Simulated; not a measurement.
## KNi2S2 under changes of volume

One of the cells (18.437 Å³/atom); the others are scaled copies at fixed shape and fractional positions:

```xyz
5
Lattice="-1.8955 1.8955 6.4145 1.8955 -1.8955 6.4145 1.8955 1.8955 -6.4145" Properties=species:S:1:pos:R:3 pbc="T T T"
Ni    1.8955    0.0000    3.2073
Ni    0.0000    1.8955    3.2073
K     0.0000    0.0000    0.0000
S     0.0000    0.0000    8.2106
S     0.0000    0.0000    4.6184
```

```yaml
Program: an electronic-structure code
Functional: PBEsol
Potentials_or_basis: built-in PAW
Cutoff: "420 eV (not typed: the program's choice for these potentials)"
k_mesh: 10 × 10 × 10
Occupations: fermi-dirac, width 0.05 eV
Spin: collinear spin, ferromagnetic start
Starting_moments: "[1.0, 1.0, 0.0, 0.0, 0.0] μB"
```

```csv
volume (Å³/atom),energy over the lowest point (meV/atom),pressure (GPa),moment (μB per cell),largest force (eV/Å)
17.331,0.00,-3.9,2.11,1.265
17.700,10.37,-5.2,2.22,1.370
18.069,23.63,-6.4,2.33,1.470
18.437,39.41,-7.4,2.43,1.563
18.806,?,?,?,?
19.175,77.32,-9.1,2.61,1.729
19.544,98.90,-9.7,2.69,1.803
```

Task: What does the run at 18.806 Å³/atom give?

Result: Energy over the lowest point 57.40 meV/atom; pressure -8.3 GPa; moment 2.52 μB per cell; largest force 1.650 eV/Å.

Worked out: A Birch-Murnaghan fit of order 3 (a polynomial in V^(-2/3)) to the other rows has no minimum within the range. It gives 57.41 meV/atom at 18.806 Å³/atom, against the run's 57.40, and -dE/dV = -8.3 GPa, against -8.3. A parabola through the other rows of the moment, of slope 0.245 μB per Å³/atom there, gives 2.52 μB, against the run's 2.52.

Energies are extrapolated to zero smearing.

Caveats: the PAW data sets come from PBE, with cores solved anew for the run's functional, which leaves a small shift of forces and pressure; forces of over 1 eV/Å show positions far from the minimum, so gaps and moduli don't describe the material at rest.

Run times: 7 timed runs behind this (PBEsol single point; inputs of 5 atoms) took 23 to 31 s of wall time each (median 28 s), on 2 threads of Arm Neoverse V2. Launch command: `dft run input.yaml --threads 2 --pin off --max-ram 5632MiB --backend cpu --events-out ev --progress --plain --runs-dir out`. The hosts were shared, and the program was a development build.
